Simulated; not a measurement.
Input and command of a calculation (plane waves; scalar-relativistic PAW potentials unless the input names others):

```yaml
crystal:
  lattice:
    - [-1.9419996877, -3.3636421273, 0.0]
    - [1.9419996877, -3.3636421273, 0.0]
    - [0.0, 0.0, 22.0517900596]
  atoms:
    - { symbol: Zn, position: [0.0, 0.0, 0.6712616459] }
    - { symbol: Zn, position: [0.3333333333, 0.3333333333, 0.0952905643] }
    - { symbol: Zn, position: [0.6666666667, 0.6666666667, 0.3832761051] }
    - { symbol: Zn, position: [1.0, 1.0, 0.2326840344] }
    - { symbol: Zn, position: [0.3333333333, 0.3333333333, 0.5206695753] }
    - { symbol: Zn, position: [0.6666666667, 0.6666666667, 0.8086551161] }
    - { symbol: Se, position: [1.0, 1.0, 0.3433369136] }
    - { symbol: Se, position: [0.3333333333, 0.3333333333, 0.6313224544] }
    - { symbol: Se, position: [0.6666666667, 0.6666666667, 0.0553513728] }
    - { symbol: S, position: [1.0, 1.0, 0.7762757432] }
    - { symbol: S, position: [0.3333333333, 0.3333333333, 0.2003046616] }
    - { symbol: S, position: [0.6666666667, 0.6666666667, 0.4882902024] }
basis:
  ecutwfc: 420
kpoints:
  mp_grid: { grid: [8, 8, 2] }
hamiltonian:
  xc: pbesol
scf:
  occupations: { method: gaussian, width: 0.05 }
  max_iter: 1
output:
  forces: true
  eigenvalues: true
  stress: true
```

```bash
dft run input.yaml --threads 2 --pin off --max-ram 5120MiB --backend cpu --events-out ev --progress --plain --runs-dir out
```

Abridged log:
```
Pseudopotentials: kind: paw
Pseudopotential: Zn, paw, valence charge 12, recommended cutoff 420 eV (normal)
Pseudopotential: Se, paw, valence charge 16, recommended cutoff 420 eV (normal)
Pseudopotential: S, paw, valence charge 6, recommended cutoff 420 eV (normal)
Functional definition: PBEsol
Crystal: 12 atoms, lattice volume = 288.093 Å³
Basis set: ecut = 420 eV, 5737 PW (Γ), exchange–correlation on 54×54×300 points (8 copies of the dense FFT grid, shifted against one another)
Bands: 83, of which v1, the nominal top of the filled ones, is band 69 counted from 1 (68 counted from 0)
Symmetry: 6 space group operations
Space group: P3m1 (ITA 156), of the structure as read, at distance tolerance 6.6e-5 Å
k-points: 20 of 128 (time reversal used)
Initial density: superposition of atomic densities (neutral atoms: chi_scale 0, normalization atom), corrected by the library's trained network
Initial wavefunctions: pseudopotential atomic-orbital guess
Functional: x = pbesol(κ = 0.804, μ = 0.12345679), c = pbesol(β = 0.046)
SCF iter   1: F=—  HF=-38620.539932 eV  |F-HF|=—  |Δ(HF+E_count)|=         —  Δρ=8.54e-3  dr2=4.54e0  ethr=1.77e-3  ⟨swp⟩=8.2  Hψ=17768  notcnv=0
```

**Question.** What should be changed?

**Answer.** The fault is too few SCF iterations (scf.max_iter: not typed → 1, the first being the value of the sound run). Setting it back cures it. The log, from which this was withheld above, says: «Error: did not converge after 1 iterations: dr2 = 4.54e0 (threshold 1.00e-7), under the density mixer `msr1`, which `scf.mixing.algorithm: auto` chose by the deck's other keys (type `scf.mixing.algorithm: msr1` to keep it); raise `scf.max_iter`, which need not help a stalled SCF, or adjust the mixing (`scf.mixing`) or, under a smearing, its width (`scf.occupations.width` …» The run stopped without converging. A reference run from the same start on usual settings converged with pressure -0.22 GPa, largest force 0.997 eV/Å, no gap on the mesh.

Time: 9.7 s on 2 threads of AMD EPYC 7B13 (Zen 3), with other jobs on the host, peak memory 0.79 GiB.